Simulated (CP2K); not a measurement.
Runs of CP2K 2026.2 on GaSe. Symmetry: R3m, No. 160, trigonal system. Conventional cell: a = 3.774 Å, b = 3.774 Å, c = 26.114 Å, α = 90.00°, β = 90.00°, γ = 120.00°. Se (site symmetry 3m) is surrounded by 3 Ga at 2.47 Å. Around Se (site symmetry 3m) lie 3 Ga at 2.47 Å. Ga (site symmetry 3m) has 1 Ga at 2.44 Å and 3 Se at 2.47 Å as nearest neighbours. Around Ga (site symmetry 3m) lie 1 Ga at 2.44 Å and 3 Se at 2.47 Å. Measurements of this composition are mostly on another form, of space group No. 187.

| level | potentials or basis | smearing | EPS_DEFAULT | NGRIDS | points a segment of the path (NPOINTS) | bands added on the path | CUTOFF of the grids | gap on the mesh (eV) | pressure (GPa) |
| --- | --- | --- | --- | --- | --- | --- | --- | --- | --- |
| r2SCAN | POTENTIAL_UZH Se GTH-SCAN-q6, Ga GTH-SCAN-q13; TZVP-MOLOPT-SCAN-GTH basis | fermi-dirac 0.0259 eV | 1.0E-9 | 4 | 8 | 6 | 675 Ry | 1.68 | -0.5 |
| LDA | GTH_POTENTIALS Se GTH-PADE-q6, Ga GTH-PADE-q13; TZVP-MOLOPT-PBE-GTH basis | fermi-dirac 0.05 eV | 1.0E-10 | 4 | 6 | 4 | 450 Ry | (b) | (a) |
| PBEsol | POTENTIAL_UZH Se GTH-PBE-q6, Ga GTH-PBE-q13; TZVP-MOLOPT-PBE-GTH basis | fermi-dirac 0.01 eV | 1.0E-9 | 4 | 10 | 6 | 450 Ry | 1.16 | 0.9 |
| TB-mBJ | POTENTIAL_UZH Se GTH-PBE-q6, Ga GTH-PBE-q13; TZVP-MOLOPT-PBE-GTH basis | fermi-dirac 0.1 eV | 1.0E-10 | 5 | 10 | 6 | 675 Ry | 1.47 | - |

Alike in all rows: task band structure; no spin polarisation; cell as given; k mesh 8 × 8 × 8.

Problem. Estimate the missing entries.

Solution. (a) -1.9; (b) 1.07.

Caveats: the basis of atomic orbitals isn't converged, which shifts pressures, moduli and gaps; the potentials were made for another functional, which shifts forces and pressure (some runs); this is a model potential without an energy functional, so only levels have meaning (some runs).

A k mesh can miss the band edges, and the runs leave out spin-orbit coupling on Ga, Se.

Wall times with 4 atoms in the input: PBEsol band structure, 52 s; LDA band structure, 58 s; r2SCAN band structure, 1.8 min; TB-mBJ band structure, 3.2 min. They ran on 4 MPI ranks of Arm Neoverse V2. Launch command: `OMP_NUM_THREADS=1 mpirun -n 4 cp2k.psmp -i gase_bands.inp -o gase_bands.out`. This isn't a like-for-like benchmark. The hosts were shared, so the times are rough.
